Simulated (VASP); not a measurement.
# Zn (Im-3m) in VASP: settings compared

One crystal, Zn, is run at these levels: RPBE, revTPSS, PBE+MBD, PBEsol; tasks: single point, electron localisation function, relaxation of cell and atoms.

Everything below comes from runs of VASP 6.6.1. Logs are shortened: lines on timing, memory, paths and dates and some standing lists are left out, and cuts for length are marked.

## Step 1: Starting point

The structure is cubic, space group Im-3m (No. 229). Conventional cell: a = 3.138 Å, b = 3.138 Å, c = 3.138 Å, α = 90.00°, β = 90.00°, γ = 90.00°. Zn (site symmetry m-3m) is surrounded by 8 Zn at 2.72 Å.

This isn't the form of Zn at room conditions, which is hcp.

## Step 2: Single point, RPBE

File run.py:

```python
from ase.calculators.vasp import Vasp
from ase.dft.bandgap import bandgap
from ase.io import read

atoms = read('Zn.cif')
calc = Vasp(
    directory='calc',
    xc='rpbe',
    pp='PBE',
    setups='materialsproject',
    prec='Accurate',
    encut=520,
    ediff=1e-06,
    ismear=0,
    sigma=0.1,
    lreal=False,
    lasph=True,
    nelm=80,
    algo='Normal',
    isif=2,
    lwave=False,
    lcharg=True,
    lelf=True,
    lvhar=True,
    kpts=[12, 12, 12],
    gamma=True,
)
atoms.calc = calc

print('energy (eV):', atoms.get_potential_energy())
print('free energy (eV):', atoms.get_potential_energy(force_consistent=True))
print('forces (eV/A):')
print(atoms.get_forces())
print('stress (eV/A^3, Voigt):', atoms.get_stress())
print('Fermi level (eV):', calc.get_fermi_level())
gap, top, bottom = bandgap(calc)
print('band gap (eV):', gap, 'from (spin, k, band)', top, 'to', bottom)
```

File Zn.cif:

```cif
data_Zn
_cell_length_a 2.71765180
_cell_length_b 2.71765180
_cell_length_c 2.71765180
_cell_angle_alpha 109.47122063
_cell_angle_beta 109.47122063
_cell_angle_gamma 109.47122063
_space_group_name_H-M_alt 'P1'
_space_group_name_Hall 'P 1'
_space_group_IT_number 1
loop_
_space_group_symop_operation_xyz
'x,y,z'
loop_
_atom_site_label
_atom_site_type_symbol
_atom_site_symmetry_multiplicity
_atom_site_Wyckoff_symbol
_atom_site_fract_x
_atom_site_fract_y
_atom_site_fract_z
_atom_site_occupancy
Zn1 Zn 1 a 0.0000000000 0.0000000000 0.0000000000 1
```

Potentials or basis: VASP PAW PBE potentials, release 64 (Zn).

Command:

```console
$ python run.py
```

The program printed:

```text
energy (eV): -0.65227536
free energy (eV): -0.65368537
forces (eV/A):
[[-0.  0.  0.]]
stress (eV/A^3, Voigt): [-1.73847541e-02 -1.73847541e-02 -1.73847541e-02 -6.24150913e-12
 -0.00000000e+00 -0.00000000e+00]
Fermi level (eV): 3.21834513
band gap (eV): 0.0 from (spin, k, band) (None, None, None) to (None, None, None)
```

OUTCAR:

```text
ENCUT = 520.000000
   EDIFF = 1.00e-06
   GGA = RP
   PREC = Accurate
   ISIF = 2
   ISMEAR = 0
   NELM = 80
   LASPH = .TRUE.
   LREAL = .FALSE.

 ion  position               nearest neighbor table
   1  0.000  0.000  0.000-

  LATTYP: Found a body centered cubic cell.
 ALAT       =     3.1380739966

  Lattice vectors:

 A1 = (   2.7176518000,   0.0000000000,   0.0000000000)
 A2 = (  -0.9058839331,   2.5622266890,   0.0000000000)
 A3 = (  -0.9058839331,  -1.2811133441,   2.2189534032)

Analysis of symmetry for initial positions (statically):
=====================================================================
 Subroutine PRICEL returns:
 Original cell was already a primitive cell.

 Routine SETGRP: Setting up the symmetry group for a
 body centered cubic supercell.

 Subroutine GETGRP returns: Found 48 space group operations
 (whereof 48 operations were pure point group operations)
 out of a pool of 48 trial point group operations.

The static configuration has the point symmetry O_h .

Analysis of symmetry for dynamics (positions and initial velocities):
=====================================================================
 Subroutine PRICEL returns:
 Original cell was already a primitive cell.

 Routine SETGRP: Setting up the symmetry group for a
 body centered cubic supercell.

 Subroutine GETGRP returns: Found 48 space group operations
 (whereof 48 operations were pure point group operations)
 out of a pool of 48 trial point group operations.

The dynamic configuration has the point symmetry O_h .

 Subroutine INISYM returns: Found 48 space group operations
 (whereof 48 operations are pure point group operations),
 and found     1 'primitive' translations

----------------------------------------------------------------------------------------

                                     Primitive cell

  volume of cell :      15.4511

  direct lattice vectors                    reciprocal lattice vectors
     2.717651800  0.000000000  0.000000000     0.367964726  0.130095176  0.225331455
    -0.905883933  2.562226689  0.000000000     0.000000000  0.390285529  0.225331455
    -0.905883933 -1.281113344  2.218953403     0.000000000  0.000000000  0.450662911

  length of vectors
     2.717651800  2.717651800  2.717651800     0.450662911  0.450662911  0.450662911

  position of ions in fractional coordinates (direct lattice)
     0.000000000  0.000000000  0.000000000

  ion indices of the primitive-cell ions
   primitive index   ion index
                 1           1

----------------------------------------------------------------------------------------

 KPOINTS: KPOINTS created by Atomic Simulation Env

Automatic generation of k-mesh.
 Grid dimensions read from file:
 generate k-points for:   12   12   12

 Generating k-lattice:

  Cartesian coordinates                     Fractional coordinates (reciprocal lattice)
     0.030663727  0.010841265  0.018777621     0.083333333 -0.000000000  0.000000000
     0.000000000  0.032523794  0.018777621     0.000000000  0.083333333  0.000000000
     0.000000000  0.000000000  0.037555243     0.000000000  0.000000000  0.083333333

  Length of vectors
     0.037555243  0.037555243  0.037555243

  Shift w.r.t. Gamma in fractional coordinates (k-lattice)
     0.000000000  0.000000000  0.000000000

 Subroutine IBZKPT returns following result:
 ===========================================

 Found     72 irreducible k-points:

 Following reciprocal coordinates:
            Coordinates               Weight
  0.000000  0.000000  0.000000      1.000000
  0.083333  0.000000  0.000000     12.000000
  0.166667  0.000000  0.000000     12.000000
  0.250000  0.000000  0.000000     12.000000
  0.333333 -0.000000  0.000000     12.000000
  0.416667  0.000000  0.000000     12.000000
[... 16 lines left out ...]
  0.333333  0.083333  0.083333     24.000000
  0.416667  0.083333  0.083333     12.000000
 [... further k-points ...]
   k-points           NKPTS =     72   k-points in BZ     NKDIM =     72   number of bands    NBANDS=     10
   number of dos      NEDOS =    301   number of ions     NIONS =      1
   total plane-waves  NPLWV =   8000
   dimension x,y,z NGX =    20 NGY =   20 NGZ =   20
   dimension x,y,z NGXF=    40 NGYF=   40 NGZF=   40
   ions per type =               1
   NGX,Y,Z   is equivalent  to a cutoff of  12.23, 12.23, 12.23 a.u.
   NGXF,Y,Z  is equivalent  to a cutoff of  24.47, 24.47, 24.47 a.u.
 SYSTEM =  unknown system
   PREC   = accura    normal or accurate (medium, high low for compatibility)
   ISTART =      0    job   : 0-new  1-cont  2-samecut
   ICHARG =      2    charge: 1-file 2-atom 10-const
   ISPIN  =      1    spin polarized calculation?
   LNONCOLLINEAR =      F non collinear calculations
   LSORBIT =      F    spin-orbit coupling
   LASPH  =      T    aspherical Exc in radial PAW
   ENCUT  =  520.0 eV  38.22 Ry    6.18 a.u.   5.05  5.05  5.05*2*pi/ulx,y,z
   NELM   =     80;   NELMIN=  2; NELMDL= -5     # of ELM steps
   EDIFF  = 0.1E-05   stopping-criterion for ELM
   LREAL  =      F    real-space projection
   EDIFFG = 0.1E-04   stopping-criterion for IOM
   NSW    =      0    number of steps for IOM
   IBRION =     -1    ionic relax: 0-MD 1-quasi-New 2-CG
   NFREE  =      0    steps in history (QN), initial steepest desc. (CG)
   ISIF   =      2    stress and relaxation
   ISYM   =      2    0-nonsym 1-usesym 2-fastsym
   POTIM  = 0.5000    time-step for ionic-motion
   TEBEG  =    0.0;   TEEND  =   0.0 temperature during run
   PSTRESS=    0.0 pullay stress
   NELECT =      12.0000    total number of electrons
   NUPDOWN=      -1.0000    fix difference up-down
   EMIN   =  10.00;   EMAX   =-10.00  energy-range for DOS
   EFERMI =   0.00;   METHOD = LEGACY
   ISMEAR =     0;   SIGMA  =   0.10  broadening in eV -4-tet -1-fermi 0-gaus
   EFERMI_NEDOS =   21; number of points for ismear=-14 and -15
   IALGO  =     38    algorithm
   IMIX   =      4    mixing-type and parameters
     AMIX     =   0.40;   BMIX     =  1.00
     AMIX_MAG =   1.60;   BMIX_MAG =  1.00
  volume/ion in A,a.u.               =      15.45       104.27
  Fermi-wavevector in a.u.,A,eV,Ry     =   1.504811  2.843681 30.809812  2.264457
  Thomas-Fermi vector in A             =   2.615742
   LORBIT       =      0    0 simple, 1 ext, 2 COOP (PROOUT), +10 PAW based schemes
   GGA     = RP    functional components
   LHFCALC =     F    Hartree Fock is set to
   AEXX    =    0.0000 exact exchange contribution
   IVDW    =     0    specifies the selected vdW correction
   LEPSILON=     F    determine dielectric tensor
   LRPA    =     F    only Hartree local field effects (RPA)
 non-spin polarized calculation
 Gauss-broadening in eV      SIGMA  =   0.10
  energy-cutoff  :      520.00
  volume of cell :       15.45
 maximum number of plane-waves:       430
   NGX = 11   NGY = 11   NGZ = 11

 number of electron      12.0000023 magnetization

 Free energy of the ion-electron system (eV)
  ---------------------------------------------------
  ext. energy  EPLUGINS =         0.00000000
  ---------------------------------------------------
  free energy    TOTEN  =        -0.65368537 eV

  energy without entropy =       -0.65086535  energy(sigma->0) =       -0.65227536

 E-fermi :   3.2183     XC(G=0): -11.3508

 val. band max:        3.1968045680   @ k =   0.4167   0.0833  -0.0000
 cond. band min:       3.2593114709   @ k =   0.3333   0.2500   0.0833
 fundamental gap:      0.0625069029
 Fermi energy:         3.2183451305

 k-point     1 :       0.0000    0.0000    0.0000
  band No.  band energies     occupation
      1      -7.0933      2.00000
      2      -4.5133      2.00000
      3      -4.5133      2.00000
      4      -4.5133      2.00000
      5      -4.0191      2.00000
      6      -4.0191      2.00000
      7      22.3167      0.00000
      8      22.3167      0.00000
      9      22.3167      0.00000
     10      23.8777      0.00000
[... 287 lines left out ...]
 k-point    24 :       0.4167    0.0833    0.0833
  band No.  band energies     occupation
      1      -5.0216      2.00000
      2      -4.8076      2.00000
      3      -4.0285      2.00000
      4      -3.9853      2.00000
      5      -3.9195      2.00000
      6       1.2587      2.00000
      7       2.5563      2.00000
      8      11.7936      0.00000
      9      12.4464      0.00000
     10      22.6526      0.00000

 [... further k-points ...]

------------------------ aborting loop because EDIFF is reached ----------------------------------------

  FORCE on cell =-STRESS in cart. coord.  units (eV):
  Direction    XX          YY          ZZ          XY          YZ          ZX
  --------------------------------------------------------------------------------------
  -------------------------------------------------------------------------------------
  Total        0.2686135      0.2686135      0.2686135      0.0000000      0.0000000      0.0000000
  in kB       27.8534466     27.8534466     27.8534466      0.0000000      0.0000000      0.0000000
  external PRESSURE =      27.8534466 kB  Pullay stress =       0.0000000 kB

 VOLUME and BASIS-vectors are now :
 -----------------------------------------------------------------------------
  energy-cutoff  :      520.00
  volume of cell :       15.45
      direct lattice vectors                 reciprocal lattice vectors
     2.717651800  0.000000000  0.000000000     0.367964726  0.130095176  0.225331455
    -0.905883933  2.562226689  0.000000000     0.000000000  0.390285529  0.225331455
    -0.905883933 -1.281113344  2.218953403     0.000000000  0.000000000  0.450662911

 POSITION                                       TOTAL-FORCE (eV/Angst)
 -----------------------------------------------------------------------------------
      0.00000      0.00000      0.00000        -0.000000      0.000000      0.000000
 -----------------------------------------------------------------------------------
    total drift:                               -0.000000      0.000000     -0.000000

  FREE ENERGIE OF THE ION-ELECTRON SYSTEM (eV)
  ---------------------------------------------------
  free  energy   TOTEN  =        -0.6536853735 eV

  energy  without entropy=       -0.6508653509  energy(sigma->0) =       -0.65227536
```

INCAR:

```text
ENCUT = 520.000000
SIGMA = 0.100000
EDIFF = 1.00e-06
ALGO = Normal
GGA = RP
PREC = Accurate
ISIF = 2
ISMEAR = 0
NELM = 80
LASPH = .TRUE.
LCHARG = .TRUE.
LELF = .TRUE.
LVHAR = .TRUE.
LWAVE = .FALSE.
LREAL = .FALSE.
```

Wall time 14 s (1 thread of AMD EPYC 7R43 (Zen 3), shared host); peak memory 0.09 GiB.

What came out:

- Free energy: -0.6537 eV
- Pressure: 2.8 GPa
- Band gap on the k mesh: none (metal or under the smearing width)

Levels at points of the mesh, in eV from the Fermi level:
```tsv
k point	band 3	band 4	band 5	band 6	band 7	band 8	band 9	band 10
(0.00, 0.00, 0.00)	-7.73	-7.73	-7.24	-7.24	19.10	19.10	19.10	20.66
(0.50, 0.00, 0.00)	-7.26	-7.21	-6.91	-2.64	-0.94	11.36	12.68	15.24
(0.50, 0.50, 0.50)	-6.99	-6.99	-6.99	4.22	4.22	4.22	7.58	8.49
```

Caveat: the PAW data sets were made with another functional, which shifts forces and pressure a little.

(Continued in part 2 of 2.)
